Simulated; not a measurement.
Write the native input for the program that does the following.

```yaml
Task: single point
Functional: r2SCAN0 form with a typed share of exact exchange
Potentials_or_basis: built-in PAW
Cutoff: "500 eV (not typed: the program's choice for these potentials)"
k_mesh: 4 × 4 × 3
Occupations: fermi-dirac, width 0.05 eV
Spin: no spin polarisation
Share_of_exact_exchange: 0.15
```

The system is PbO (Litharge).

```
Pb O
1.0
     3.99000    0.00000    0.00000
     0.00000    3.99000    0.00000
     0.00000    0.00000    5.01000
Pb O
2 2
Direct
  0.50000 0.00000 0.76000
  0.00000 0.50000 0.24000
  0.50000 0.50000 0.00000
  0.00000 0.00000 0.00000
```

One way to write it, as run:

input.yaml

```yaml
crystal:
  lattice:
    - [3.99, 0.0, 0.0]
    - [0.0, 3.99, 0.0]
    - [0.0, 0.0, 5.01]
  atoms:
    - { symbol: Pb, position: [0.5, 0.0, 0.76] }
    - { symbol: Pb, position: [0.0, 0.5, 0.24] }
    - { symbol: O, position: [0.5, 0.5, 0.0] }
    - { symbol: O, position: [0.0, 0.0, 0.0] }
hamiltonian:
  xc: { exchange: r2scan, correlation: r2scan, exx: { coeff: 0.15 } }
  pseudopotentials: { kind: paw }
kpoints:
  mp_grid: { grid: [4, 4, 3] }
scf:
  occupations: { method: fermi_dirac, width: 0.05 }
output:
  forces: true
  stress: true
  eigenvalues: true
```

Potentials or basis: built-in PAW.

Launch:

```bash
$ dft run input.yaml --threads 2 --pin off --max-ram 5632MiB --backend cpu --events-out ev --progress --plain --runs-dir out
```

Results of the run:

```json
{
 "Pressure": "-1.8 GPa",
 "Largest force": "0.677 eV/Å",
 "Band gap on the k mesh": "2.20 eV, indirect (least direct gap 3.53 eV)"
}
```

Caveat: odd divisions of the mesh miss points on the zone boundary, where band edges often lie, so the gap on the mesh can be too wide; spin-orbit coupling is left out, which as a rule narrows the gap of such compounds by several tenths of an eV; the PAW data sets come from PBE, with cores solved anew for the run's functional, which leaves a small shift of forces and pressure; the thresholds are loose for stress.

Wall time 48 s on 2 threads of AMD EPYC 7R43 64-Core Processor (Zen 3), with other jobs on the host, peak memory 1.5 GiB.
